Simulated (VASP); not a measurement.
# InGaP2 (R3m) in VASP: equation of state, part 2 of 2

VASP 6.6.1. The steps go on from the part before.

## Step 4: Equation of state, PBE, 23.14 Å³/atom (volume scaled by 0.98)

File INCAR:

```
SYSTEM = InGaP2
PREC = Accurate
ENCUT = 520
EDIFF = 1E-7
ISMEAR = -1
SIGMA = 0.05
LREAL = .False.
LASPH = .True.
NELM = 100
ALGO = Normal
ISIF = 2
LWAVE = .False.
LCHARG = .False.
GGA = PE
NBANDS = 26
```

File KPOINTS:

```
regular mesh
0
Gamma
  8 8 8
  0 0 0
```

File POSCAR:

```
InGaP2
1.0
    2.0137648332      1.1626476685      6.5898156406
   -2.0137648332      1.1626476685      6.5898156406
    0.0000000000     -2.3252953371      6.5898156406
In Ga P
1 1 2
Direct
    0.4997530000      0.4997530000      0.4997530000
    0.9997810000      0.9997810000      0.9997810000
    0.3700420000      0.3700420000      0.3700420000
    0.8804250000      0.8804250000      0.8804250000
```

Command:

```bash
$ cat potpaw_PBE.64/In_d/POTCAR potpaw_PBE.64/Ga_d/POTCAR potpaw_PBE.64/P/POTCAR > POTCAR
$ mpirun -np 1 vasp_std > vasp.out
```

Wall time 4.8 min (1 thread of AMD EPYC 9R45 (Zen 5), shared host); peak memory 0.47 GiB.

The run converged. Its results:

| Quantity | Value |
| --- | --- |
| Free energy | -17.3789 eV |
| Pressure | 1.5 GPa |
| Largest force | 0.092 eV/Å |
| Band gap on the k mesh | 0.66 eV, direct |

Caveat: spin-orbit coupling is left out, which moves the levels of the heavy elements.

## Step 5: Equation of state, PBE, 24.09 Å³/atom (volume scaled by 1.02)

File INCAR:

```
ALGO = Normal
EDIFF = 1E-7
ENCUT = 520
GGA = PE
ISIF = 2
ISMEAR = -1
LASPH = T
LCHARG = F
LREAL = F
LWAVE = F
NBANDS = 26
NELM = 80
PREC = Accurate
SIGMA = 0.05
```

File KPOINTS:

```
k-points
0
Gamma
  8 8 8
```

File POSCAR:

```
InGaP2
1.0
    2.0407984595      1.1782555399      6.6782800979
   -2.0407984595      1.1782555399      6.6782800979
    0.0000000000     -2.3565110799      6.6782800979
In Ga P
1 1 2
Direct
    0.4997530000      0.4997530000      0.4997530000
    0.9997810000      0.9997810000      0.9997810000
    0.3700420000      0.3700420000      0.3700420000
    0.8804250000      0.8804250000      0.8804250000
```

Potentials or basis: VASP PAW PBE potentials, release 64 (In_d, Ga_d, P).

Command:

```bash
$ cat potpaw_PBE.64/In_d/POTCAR potpaw_PBE.64/Ga_d/POTCAR potpaw_PBE.64/P/POTCAR > POTCAR
$ mpirun -np 1 vasp_std > vasp.out
```

OUTCAR:

```text
EDIFF = 1E-7
   ENCUT = 520
   GGA = PE
   ISIF = 2
   ISMEAR = -1
   LASPH = T
   LREAL = F
   NELM = 80
   PREC = Accurate

 Found     65 irreducible k-points:

 Following reciprocal coordinates:
            Coordinates               Weight
  0.000000  0.000000  0.000000      1.000000
  0.125000  0.000000  0.000000      6.000000
  0.250000  0.000000  0.000000      6.000000
  0.375000 -0.000000  0.000000      6.000000
  0.500000  0.000000  0.000000      3.000000
  0.125000  0.125000  0.000000      6.000000
   k-points           NKPTS =     65   k-points in BZ     NKDIM =     65   number of bands    NBANDS=     26
   number of dos      NEDOS =    301   number of ions     NIONS =      4
   total plane-waves  NPLWV = 157464
   dimension x,y,z NGX =    54 NGY =   54 NGZ =   54
   dimension x,y,z NGXF=   108 NGYF=  108 NGZF=  108
   ions per type =               1   1   2
   NGX,Y,Z   is equivalent  to a cutoff of  12.68, 12.68, 12.68 a.u.
   NGXF,Y,Z  is equivalent  to a cutoff of  25.35, 25.35, 25.35 a.u.
 SYSTEM =  unknown system
   PREC   = accura    normal or accurate (medium, high low for compatibility)
   ISTART =      0    job   : 0-new  1-cont  2-samecut
   ICHARG =      2    charge: 1-file 2-atom 10-const
   ISPIN  =      1    spin polarized calculation?
[... 55 lines left out ...]

 val. band max:        4.4347935235   @ k =   0.0000   0.0000   0.0000
 cond. band min:       4.8736879758   @ k =   0.0000   0.0000   0.0000
 fundamental gap:      0.4388944522
 Fermi energy:         4.6911405596

 k-point     1 :       0.0000    0.0000    0.0000
  band No.  band energies     occupation
      1     -10.2351      2.00000
      2     -10.1819      2.00000
      3     -10.1819      2.00000
      4     -10.1268      2.00000
      5     -10.1268      2.00000
      6      -9.7274      2.00000
[... 163 lines left out ...]
     25       9.7588      0.00000
     26      11.6753      0.00000

 [... further k-points ...]

------------------------ aborting loop because EDIFF is reached ----------------------------------------

  FORCE on cell =-STRESS in cart. coord.  units (eV):
  Direction    XX          YY          ZZ          XY          YZ          ZX
  --------------------------------------------------------------------------------------
  -------------------------------------------------------------------------------------
  Total       -0.7240403     -0.7240403     -0.7338605      0.0000000      0.0000000      0.0000000
  in kB      -12.0397598    -12.0397598    -12.2030554      0.0000000      0.0000000      0.0000000
  external PRESSURE =     -12.0941917 kB  Pullay stress =       0.0000000 kB

 VOLUME and BASIS-vectors are now :
 -----------------------------------------------------------------------------
  energy-cutoff  :      520.00
  volume of cell :       96.35
      direct lattice vectors                 reciprocal lattice vectors
     2.040798459  1.178255540  6.678280098     0.245002145  0.141452054  0.049913051
    -2.040798459  1.178255540  6.678280098    -0.245002145  0.141452054  0.049913051
     0.000000000 -2.356511080  6.678280098     0.000000000 -0.282904109  0.049913051

 POSITION                                       TOTAL-FORCE (eV/Angst)
 -----------------------------------------------------------------------------------
      0.00000     -0.00000     10.01247         0.000000      0.000000     -0.028656
      0.00000     -0.00000     20.03045         0.000000      0.000000     -0.024247
      0.00000     -0.00000      7.41373         0.000000     -0.000000      0.065489
      0.00000     -0.00000     17.63917         0.000000      0.000000     -0.012586
 -----------------------------------------------------------------------------------
    total drift:                               -0.000000     -0.000000     -0.000037

  FREE ENERGIE OF THE ION-ELECTRON SYSTEM (eV)
  ---------------------------------------------------
  free  energy   TOTEN  =       -17.3814799896 eV

  energy  without entropy=      -17.3814215741  energy(sigma->0) =      -17.38145078
```

OSZICAR:

```text
N       E                     dE             d eps       ncg     rms          rms(c)
DAV:   1     0.270972807831E+03    0.27097E+03   -0.17260E+04  3482   0.178E+03
DAV:   2     0.137964868543E+02   -0.25718E+03   -0.24819E+03  3502   0.413E+02
DAV:   3    -0.168485681366E+02   -0.30645E+02   -0.30229E+02  4200   0.134E+02
DAV:   4    -0.180075637400E+02   -0.11590E+01   -0.11550E+01  4168   0.268E+01
DAV:   5    -0.180490041549E+02   -0.41440E-01   -0.41412E-01  5008   0.486E+00    0.686E+00
DAV:   6    -0.174170599279E+02    0.63194E+00   -0.11324E+00  4740   0.138E+01    0.405E+00
DAV:   7    -0.173818459937E+02    0.35214E-01   -0.49048E-01  5156   0.372E+00    0.154E+00
DAV:   8    -0.173805068427E+02    0.13392E-02   -0.60686E-02  4506   0.269E+00    0.568E-01
DAV:   9    -0.173809067614E+02   -0.39992E-03   -0.69532E-03  4468   0.115E+00    0.193E-01
DAV:  10    -0.173812629648E+02   -0.35620E-03   -0.90532E-04  4036   0.194E-01    0.140E-01
DAV:  11    -0.173814805303E+02   -0.21757E-03   -0.39551E-04  4248   0.111E-01    0.635E-02
DAV:  12    -0.173814769754E+02    0.35549E-05   -0.31247E-05  4168   0.544E-02    0.282E-02
DAV:  13    -0.173814789500E+02   -0.19745E-05   -0.56250E-06  3840   0.133E-02    0.191E-02
DAV:  14    -0.173814798172E+02   -0.86719E-06   -0.96103E-07  3490   0.503E-03    0.916E-03
DAV:  15    -0.173814800145E+02   -0.19728E-06   -0.43356E-07  3304   0.383E-03    0.173E-03
DAV:  16    -0.173814799896E+02    0.24851E-07   -0.31866E-08  2286   0.137E-03
   1 F= -.17381480E+02 E0= -.17381451E+02  d E =-.584155E-04
```

Wall time 4.7 min (1 thread of AMD EPYC 9R45 (Zen 5), shared host); peak memory 0.47 GiB.

Results:

| Item | Value |
| --- | --- |
| Free energy | -17.3815 eV |
| Pressure | -1.2 GPa |
| Largest force | 0.065 eV/Å |
| Band gap on the k mesh | 0.44 eV, direct |

Caveat: spin-orbit coupling is left out, which moves the levels of the heavy elements.

## Step 6: Equation of state, PBE, 24.56 Å³/atom (volume scaled by 1.04)

File INCAR:

```
  PREC = Accurate
  ENCUT = 520
  EDIFF = 1E-7
  ISMEAR = -1
  SIGMA = 0.05
  LREAL = False
  LASPH = True
  NELM = 60
  ALGO = Normal
  ISIF = 2
  LWAVE = False
  LCHARG = False
  GGA = PE
  NBANDS = 26
```

File KPOINTS:

```
regular mesh
0
Gamma
  8 8 8
```

File POSCAR:

```
InGaP2
1.0
    2.0540507689      1.1859067643      6.7216467682
   -2.0540507689      1.1859067643      6.7216467682
    0.0000000000     -2.3718135287      6.7216467682
In Ga P
1 1 2
Direct
    0.4997530000      0.4997530000      0.4997530000
    0.9997810000      0.9997810000      0.9997810000
    0.3700420000      0.3700420000      0.3700420000
    0.8804250000      0.8804250000      0.8804250000
```

Potentials or basis: VASP PAW PBE potentials, release 64 (In_d, Ga_d, P).

Command:

```bash
$ cat potpaw_PBE.64/In_d/POTCAR potpaw_PBE.64/Ga_d/POTCAR potpaw_PBE.64/P/POTCAR > POTCAR
$ mpirun -np 1 vasp_std > vasp.out
```

Wall time 4.7 min (1 thread of AMD EPYC 9R45 (Zen 5), shared host); peak memory 0.47 GiB.

It converged, with:

```
Free energy            : -17.3608 eV
Pressure               : -2.3 GPa
Largest force          : 0.079 eV/Å
Band gap on the k mesh : 0.33 eV, direct
```

Caveat: spin-orbit coupling is left out, which moves the levels of the heavy elements.

## Step 7: Equation of state, PBE, 25.03 Å³/atom (volume scaled by 1.06)

File INCAR:

```
PREC = Accurate ; ENCUT = 520
EDIFF = 1E-7 ; ISMEAR = -1
SIGMA = 0.05 ; LREAL = F
LASPH = T ; NELM = 100
ALGO = Normal ; ISIF = 2
LWAVE = F ; LCHARG = F
GGA = PE ; NBANDS = 26
```

File KPOINTS:

```
Automatic mesh
0
Gamma
  8 8 8
```

File POSCAR:

```
InGaP2
1.0
    2.0671342475      1.1934605142      6.7644609593
   -2.0671342475      1.1934605142      6.7644609593
    0.0000000000     -2.3869210286      6.7644609593
In Ga P
1 1 2
Direct
    0.4997530000      0.4997530000      0.4997530000
    0.9997810000      0.9997810000      0.9997810000
    0.3700420000      0.3700420000      0.3700420000
    0.8804250000      0.8804250000      0.8804250000
```

Command:

```bash
$ cat potpaw_PBE.64/In_d/POTCAR potpaw_PBE.64/Ga_d/POTCAR potpaw_PBE.64/P/POTCAR > POTCAR
$ mpirun -np 1 vasp_std > vasp.out
```

It took 4.7 min on 1 thread of AMD EPYC 9R45 (Zen 5), shared host; peak memory 0.48 GiB.

It converged, with:

```yaml
Free_energy: -17.3276 eV
Pressure: -3.3 GPa
Largest_force: 0.091 eV/Å
Band_gap_on_the_k_mesh: 0.23 eV, direct
```

Caveat: spin-orbit coupling is left out, which moves the levels of the heavy elements.

## Step 8: Equation of state, PBE

Potentials or basis: VASP PAW PBE potentials, release 64 (In_d, Ga_d, P).

This step only gathers the single runs of the series.

Results:

```
Equilibrium volume                        : 23.65 Å³/atom
Bulk modulus at fixed shape and positions : 66 GPa
Pressure derivative of the bulk modulus   : 4.7
```

Energy against volume, from the lowest point:
| volume (Å³/atom) | energy (meV/atom) |
| --- | --- |
| 22.198 | 20.62 |
| 22.671 | 8.99 |
| 23.143 | 2.29 |
| 23.615 | 0.00 |
| 24.088 | 1.65 |
| 24.560 | 6.82 |
| 25.032 | 15.12 |

Caveat: the cell was scaled at fixed shape and fractional positions, which overstates the stiffness of a crystal with free parameters, most of all of layers and chains.
